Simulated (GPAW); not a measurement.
# AlN (P6_3mc) in GPAW: further runs, part 2 of 2

GPAW 26.7.0. The steps go on from the part before.

## Step 4: Single point, PBE

run.py

```python
from ase.dft.bandgap import bandgap
from ase.io import read, write
from ase.units import GPa
from gpaw import GPAW, PW

atoms = read('AlN.cif')

calc = GPAW(mode=PW(600),
            xc='PBE',
            kpts={'size': (8, 8, 5), 'gamma': True},
            occupations={'name': 'fermi-dirac', 'width': 0.05},
            nbands=18,
            convergence={'density': 1e-05, 'energy': 1e-05},
            maxiter=80,
            txt='gpaw.txt')
atoms.calc = calc
energy = atoms.get_potential_energy()
forces = atoms.get_forces()
stress = atoms.get_stress()
calc.write('gs.gpw')
write('result.traj', atoms)
print(f'Energy: {energy:.6f} eV')
print('Forces (eV/A):')
print(forces.round(4))
print('Stress (GPa):', (stress / GPa).round(3))
print('Fermi level:', round(calc.get_fermi_level(), 4), 'eV')
print(f'Gap: {bandgap(calc)[0]:.4f} eV, direct: {bandgap(calc, direct=True)[0]:.4f} eV')
```

AlN.cif

```cif
data_AlN
_cell_length_a 3.11300000
_cell_length_b 3.11300000
_cell_length_c 4.98100000
_cell_angle_alpha 90.00000000
_cell_angle_beta 90.00000000
_cell_angle_gamma 120.00000000
_space_group_name_H-M_alt 'P1'
_space_group_name_Hall 'P 1'
_space_group_IT_number 1
loop_
_space_group_symop_operation_xyz
'x,y,z'
loop_
_atom_site_label
_atom_site_type_symbol
_atom_site_symmetry_multiplicity
_atom_site_Wyckoff_symbol
_atom_site_fract_x
_atom_site_fract_y
_atom_site_fract_z
_atom_site_occupancy
Al1 Al 1 a 0.6666666667 0.3333333333 0.5000000000 1
Al2 Al 1 a 0.3333333333 0.6666666667 0.0000000000 1
N1 N 1 a 0.6666666667 0.3333333333 0.8800000000 1
N2 N 1 a 0.3333333333 0.6666666667 0.3800000000 1
```

Potentials or basis: GPAW PAW data sets (gpaw-data 1.2.1), pw.

Command:

```bash
$ OMP_NUM_THREADS=1 python run.py
```

gpaw.txt:

```text
__  _  _
 | _ |_)|_||  |
 |__||  | ||/\| - 26.7.0

Input parameters:
  mode=PW(ecut=600.0),
  convergence={'density': 1e-05, 'energy': 1e-05},
  kpts=MonkhorstPack(size=(8, 8, 5), gamma=True),
  maxiter=80,
  nbands=18,
  occupations=Occupations(name='fermi-dirac', width=0.05),
  xc=XC(name='PBE')

Diagonalizing LCAO Hamiltonian
Converting LCAO to pw mode

           N

           Al
        N

        Al

Atoms  # Å, Bohr magnetons
|   | symbol |         x |        y |        z |    initial magnetic moments |
|---|--------|-----------|----------|----------|-----------------------------|
| 0 |     Al |  1.556500 | 0.898646 | 2.490500 | ( 0.0000,  0.0000,  0.0000) |
| 1 |     Al | -0.000000 | 1.797291 | 0.000000 | ( 0.0000,  0.0000,  0.0000) |
| 2 |      N |  1.556500 | 0.898646 | 4.383280 | ( 0.0000,  0.0000,  0.0000) |
| 3 |      N | -0.000000 | 1.797291 | 1.892780 | ( 0.0000,  0.0000,  0.0000) |

Unit cell  # Å
| periodic |         x |        y |        z |  lengths |     angles |
|----------|-----------|----------|----------|----------|------------|
|      yes |  3.113000 | 0.000000 | 0.000000 | 3.113000 |  90.000000 |
|      yes | -1.556500 | 2.695937 | 0.000000 | 3.113000 |  90.000000 |
|      yes |  0.000000 | 0.000000 | 4.981000 | 4.981000 | 120.000000 |

Number of symmetries: 6
Symmetry operations  # r_c * U_cc + t_c -> r_c
|   | kind |            matrix            |
|---|------|------------------------------|
| 0 |  σ   |  1, 1, 0,  0,-1, 0,  0, 0, 1 |
| 1 |  E   |  1, 0, 0,  0, 1, 0,  0, 0, 1 |
| 2 |  C3  |  0, 1, 0, -1,-1, 0,  0, 0, 1 |
| 3 |  σ   |  0,-1, 0, -1, 0, 0,  0, 0, 1 |
| 4 |  σ   | -1, 0, 0,  1, 1, 0,  0, 0, 1 |
| 5 |  C3  | -1,-1, 0,  1, 0, 0,  0, 0, 1 |

BZ-sampling:
  Number of BZ points: 320
  Number of IBZ points: 40

  Monkhorst-Pack size: [8, 8, 5]
  Monkhorst-Pack shift: [0.0625, 0.0625, 0.0]

K-points  # in reciprocal-cell coordinates
|     |                                coordinates |     weight |
|-----|--------------------------------------------|------------|
|   0 | (  0.00000000,   0.00000000,   0.00000000) | 0.00312500 |
|   1 | (  0.00000000,   0.00000000,   0.20000000) | 0.00625000 |
|   2 | (  0.00000000,   0.00000000,   0.40000000) | 0.00625000 |
|   3 | (  0.12500000,   0.00000000,  -0.40000000) | 0.01875000 |
|   4 | (  0.12500000,   0.00000000,  -0.20000000) | 0.01875000 |
|   5 | (  0.12500000,   0.00000000,   0.00000000) | 0.01875000 |
|   6 | (  0.12500000,   0.00000000,   0.20000000) | 0.01875000 |
|   7 | (  0.12500000,   0.00000000,   0.40000000) | 0.01875000 |
|   8 | (  0.25000000,  -0.12500000,   0.00000000) | 0.01875000 |
|   9 | (  0.25000000,  -0.12500000,   0.20000000) | 0.03750000 |
| ... |                                            |            |
|  39 | (  0.50000000,   0.50000000,   0.40000000) | 0.01875000 |

Plane wave coefficients: 1418
Cutoff: 600.0 eV

Spin-components: 1 (collinear spins)
Bands:           18
Projectors:      20
Spin-degeneracy: 2
Datatype:        complex128

Density:
  Valence electrons: 16.0
  Components: 1
  Grid points: [18 18 30]
  Charge: 0.0  # |e|

Potential:
  Grid points: [18 18 30]

species:
  Al:
    name:    Aluminium
    Z:       13.0
    valence: 3
    core:    10
    charge:  0.0  # [|e|]
    compensation charges:
      type: gauss
      rc: 0.34  # [Å]
      lmax: 2
    cutoffs:
      filter: 1.91  # [Å]
      core: 2.36  # [Å]
    projectors
    | kind |    occ | energy [eV] | rcut [Å] |
    |------|--------|-------------|----------|
    |   3s |  2.000 |      -7.753 |    1.085 |
    |   3p |  1.000 |      -2.712 |    1.085 |
    |    s |        |      19.459 |    1.085 |
    |    p |        |      24.499 |    1.085 |
    |    d |        |       0.000 |    1.085 |

    Using partial waves for Al as LCAO basis

  N:
    name:    Nitrogen
    Z:       7.0
    valence: 5
    core:    2
    charge:  0.0  # [|e|]
    compensation charges:
      type: gauss
      rc: 0.18  # [Å]
      lmax: 2
    cutoffs:
      filter: 1.11  # [Å]
      core: 0.96  # [Å]
    projectors
    | kind |    occ | energy [eV] | rcut [Å] |
    |------|--------|-------------|----------|
    |   2s |  2.000 |     -18.583 |    0.603 |
    |   2p |  3.000 |      -7.089 |    0.529 |
    |    s |        |       8.629 |    0.603 |
    |    p |        |      20.123 |    0.529 |
    |    d |        |       0.000 |    0.577 |

    Using partial waves for N as LCAO basis

Reference energy: -16170.289538  # eV

eigensolver:
  PPCG
  Converge bands: occupied
  niter=2

density mixing:
  MSR1-Mixer
  Pratt-step length: 0.05
  Maximum mixing coefficient: 0.75
  Old densities: 10
  SVD Regularization: 0.005
  Good broyden scale: 1.0
  Trust region scale: 1.0
  Backstep threshold: 4.0
  History deletion threshold: 6.0
  Fourier metric: weight=20.0, sigma=0.015

occupation numbers:
  Fermi-Dirac:
    width: 0.0500  # eV

poisson solver:
  ecut: 4800.0  # eV

xc functional:
  name: PBE with 2 nearest neighbor stencil

convergence criteria:
- Maximum integral of absolute [dens]ity change: 1e-05 electrons / valence electron
- Maximum [total energy] change in last 3 cyles: 1e-05 eV / valence electron
- Maximum integral of absolute [eigenst]ate change: 4e-08 eV^2 / valence electron
maximum number of iterations: 80

SCF iterations
|iter     | |      energy | eigst |  dens |
|---------|-|-------------|-------|-------|
|iter:   1| |  -33.297803 | -0.28 |       |
|iter:   2| |  -32.278891 | -2.07 | -0.55 |
|iter:   3| |  -29.333775 | -0.76 | -0.60 |
|iter:   4| |  -29.356800 | -2.90 | -1.24 |
|iter:   5| |  -29.369515 | -3.42 | -1.54 |
|iter:   6| |  -29.369618 | -5.26 | -2.75 |
|iter:   7| |  -29.369640c| -6.39 | -3.14 |
|iter:   8| |  -29.369640c| -7.90c| -4.32 |
|iter:   9| |  -29.369640c| -7.59c| -4.59 |
|iter:  10| |  -29.369640c| -8.26c| -4.95 |
|iter:  11| |  -29.369640c| -9.57c| -5.82c|

Converged in 11 steps
Energy contributions relative to reference atoms: (reference = -16170.289538)

Energy contributions:
  Kinetic:          32.379205
  Coulomb:         -27.318297
  Zero:             -0.036108
  External:          0.000000
  Xc:              -34.394440
  Entropy:          -0.000000
  Spinorbit:         0.000000
  ----------------------------
  Free energy:     -29.369640
  Extrapolated:    -29.369640

dipole moment: (-0.000000, -0.000001, -6.829182)  # |e|*Ang

Fermi level: 7.090
Eigenvalues  # (at kpt = [0.000, 0.000, 0.000])
| band index |      eig [eV] | occ [0-2] |
|------------|---------------|-----------|
|          0 |        -9.046 |     2.000 |
|          1 |        -6.900 |     2.000 |
|          2 |         0.156 |     2.000 |
|          3 |         5.313 |     2.000 |
|          4 |         5.313 |     2.000 |
|          5 |         5.964 |     2.000 |
[... 8 lines left out ...]
|         14 |        19.301 |     0.000 |
|         15 |        19.302 |     0.000 |
|        ... |               |           |
|         17 |        20.967 |     0.000 |

Gap: 4.199 eV
Transition (v -> c):
  (s=0, k=0, n=7, [0.00, 0.00, 0.00]) -> (s=0, k=0, n=8, [0.00, 0.00, 0.00])
No difference between direct/indirect transitions

Forces  # eV/Ang
|        x |        y |        z |
|----------|----------|----------|
|  0.00000 |  0.00000 | -0.13274 |  # Al   0
| -0.00000 |  0.00000 | -0.13272 |  # Al   1
| -0.00000 |  0.00000 |  0.13292 |  # N    2
|  0.00000 | -0.00000 |  0.13290 |  # N    3

Stress tensor  # eV/Ang^3
|         x |        y |         z |
|-----------|----------|-----------|
|  0.013307 | 0.000000 | -0.000000 |
|  0.000000 | 0.013307 |  0.000000 |
| -0.000000 | 0.000000 |  0.003622 |

# Writing to gs.gpw (mode='')
```

What came out:

```
Free energy            : -29.3696 eV
Pressure               : -1.6 GPa
Largest force          : 0.133 eV/Å
Band gap on the k mesh : 4.20 eV, direct
```

Forces on the atoms (eV/Å):
```
Al   0.000  0.000 -0.133
Al   0.000  0.000 -0.133
N    0.000  0.000  0.133
N    0.000  0.000  0.133
```

Caveat: the cutoff is short for stress and forces, so pressures can be off by a GPa or more.

## Step 5: Summary

```csv
task,level,potentials or basis,cell,k mesh,cutoff (eV),maxiter,optimizer,fmax,max steps,gap on the mesh (eV),pressure (GPa),largest force (eV/Å)
relaxation of cell and atoms,AM05,"PAW data sets generated in the run's folder for this functional, pw",relaxed,7 × 7 × 4,800,150,BFGS,0.02 eV/Å,60,4.13,0.0,0.01
single point,LDA,"the program's PAW data sets (release 1.2.1) made for this functional, pw",as given,8 × 8 × 5,600,80,-,-,-,4.25,-10.6,0.12
single point,PBE,"GPAW PAW data sets (gpaw-data 1.2.1), pw",as given,8 × 8 × 5,600,80,-,-,-,4.20,-1.6,0.13
```

Alike in all rows: no spin polarisation; smearing fermi-dirac 0.05 eV.

Caveats: the cutoff is short for stress and forces, so pressures can be off by a GPa or more (some runs); the real-space grid changes only in steps as the cell moves (some runs).

Absolute energies hang on the potentials; compare differences alone.

## Step 6: Against experiment

Step 3. A measured gap of AlN is 6.0343 eV (an exciton energy, a little under the gap; 0 K; quoted in “Structural and optical properties of self-assembled AlN nanowires grown on SiO2/Si substrates by molecular beam epitaxy”, 2024, arxiv:2402.00216); the calculated 4.25 eV misses it by -1.79 eV. 2 values of this kind are on record (6.034 to 6.0343 eV); this one was drawn at random. The value is that of LDA, without temperature or zero-point motion. Semilocal functionals fall short of measured gaps as a rule.

Step 4. A measured gap of AlN is 6.0343 eV (an exciton energy, a little under the gap; 0 K; quoted in “Structural and optical properties of self-assembled AlN nanowires grown on SiO2/Si substrates by molecular beam epitaxy”, 2024, arxiv:2402.00216); the calculated 4.20 eV misses it by -1.84 eV. 2 values of this kind are on record (6.034 to 6.0343 eV); this one was drawn at random. The value is that of PBE, without temperature or zero-point motion. Semilocal functionals fall short of measured gaps as a rule.
